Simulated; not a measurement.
Write the native input for the program that does the following.

```
Task                                : band structure
Functional                          : PBE
Potentials or basis                 : built-in PAW
Cutoff                              : 420 eV (not typed: the program's choice for these potentials)
k mesh                              : 7 × 7 × 4
Occupations                         : fermi-dirac, width 0.05 eV
Spin                                : no spin polarisation
Path                                : [["G", "M", "K", "G", "A", "L", "H", "A"], ["L", "M"], ["K", "H"]]
Points for each segment of the path : 14
```

Crystal: CdTe.

```xyz
4
Lattice="4.6333 0.0000 0.0000 -2.3166 4.0125 0.0000 0.0000 0.0000 7.6024" Properties=species:S:1:pos:R:3 pbc="T T T"
Te    2.3166    1.3375    6.6494
Te    0.0000    2.6750    2.8481
Cd    2.3166    1.3375    3.8040
Cd    0.0000    2.6750    0.0028
```

Measurements of this composition are mostly on another form, of space group No. 216.

One way to write it, as run:

input.yaml

```yaml
crystal:
  lattice:
    - [4.6332671542, 0.0, 0.0]
    - [-2.3166335771, 4.012527058, 0.0]
    - [0.0, 0.0, 7.60243218]
  atoms:
    - { symbol: Te, position: [0.6666666667, 0.3333333333, 0.87463544] }
    - { symbol: Te, position: [0.3333333333, 0.6666666667, 0.37463544] }
    - { symbol: Cd, position: [0.6666666667, 0.3333333333, 0.50036456] }
    - { symbol: Cd, position: [0.3333333333, 0.6666666667, 0.00036456] }
hamiltonian:
  xc: pbe
  pseudopotentials: { kind: paw }
kpoints:
  mp_grid: { grid: [7, 7, 4] }
  band_path:
    path:
      - [[0.0, 0.0, 0.0], [0.5, 0.0, 0.0], [0.3333333333, 0.3333333333, 0.0], [0.0, 0.0, 0.0], [0.0, 0.0, 0.5], [0.5, 0.0, 0.5], [0.3333333333, 0.3333333333, 0.5], [0.0, 0.0, 0.5]]
      - [[0.5, 0.0, 0.5], [0.5, 0.0, 0.0]]
      - [[0.3333333333, 0.3333333333, 0.0], [0.3333333333, 0.3333333333, 0.5]]
    npoints: 14
scf:
  occupations: { method: fermi_dirac, width: 0.05 }
  n_extra_bands: 10
output:
  forces: true
  stress: true
  eigenvalues: true
  fatbands: false
  write_density: true
  write_potential: true
  elf: true
  volumetric_format: npy
```

Potentials or basis: built-in PAW.

The run is started by

```bash
$ dft run input.yaml --threads 2 --pin off --max-ram 5632MiB --backend cpu --events-out ev --progress --plain --runs-dir out
```

It gave:

| Property | Result |
| --- | --- |
| Pressure | 1.0 GPa |
| Band gap on the k mesh | 0.69 eV, direct |
| Band gap along the path | 0.69 eV, direct |

Caveat: spin-orbit coupling is left out, which moves the levels of the heavy elements.

It took 30 s on 2 threads of Intel(R) Xeon(R) Processor @ 2.70GHz, on a shared host, peak memory 0.73 GiB.
